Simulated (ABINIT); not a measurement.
Runs of ABINIT 10.8.3 (patched build) on TlCl. It takes space group Pm-3m (No. 221, cubic). Conventional cell: a = 3.834 Å, b = 3.834 Å, c = 3.834 Å, α = 90.00°, β = 90.00°, γ = 90.00°. Tl (site symmetry m-3m) has 8 Cl at 3.32 Å as nearest neighbours. Cl (site symmetry m-3m) has 8 Tl at 3.32 Å as nearest neighbours. 

```csv
task,level,potentials or basis,k mesh,cutoff (eV),fine-grid cutoff,mesh quality,gap on the mesh (eV),pressure (GPa)
band structure,LDA,PseudoDojo NC SR LDA v0.4.1 standard,7 × 7 × 7,844,-,not flagged,-,-3.2
single point,r2SCAN,JTH PAW PBE v2.0,3 × 3 × 3,816,1414.99 eV,coarse,(b),(a)
single point,PBEsol,JTH PAW PBE v2.0,6 × 6 × 6,680,1278.94 eV,not flagged,1.94,-1.7
single point,r2SCAN,JTH PAW PBE v2.0,9 × 9 × 9,816,1414.99 eV,not flagged,2.79,0.0
```

Alike in all rows: no spin polarisation; cell as given; smearing fermi-dirac 0.05 eV.

Fill in the values left out.

(a) -0.1; (b) 4.38.

Caveats: some runs use coarse meshes; the PAW data sets were made with another functional, which shifts forces and pressure a little (some runs); spin-orbit coupling is left out, which as a rule narrows the gap of such compounds by several tenths of an eV (some runs); an odd mesh through Γ misses points on the zone boundary, where band edges often lie (some runs); spin-orbit coupling is left out, which moves the levels of the heavy elements (some runs).

A k mesh can miss the band edges, and the runs leave out spin-orbit coupling on Tl.

Wall time of the runs with 2 atoms in the input: PBEsol single point, 34 s; LDA band structure, 70 s; r2SCAN single point (2 runs), 34 s to 3.3 min each. They ran on one thread of Arm Neoverse V1. Launch command: `abinit run.abi > log 2>&1`. This isn't a like-for-like benchmark. The hosts were shared with other jobs.
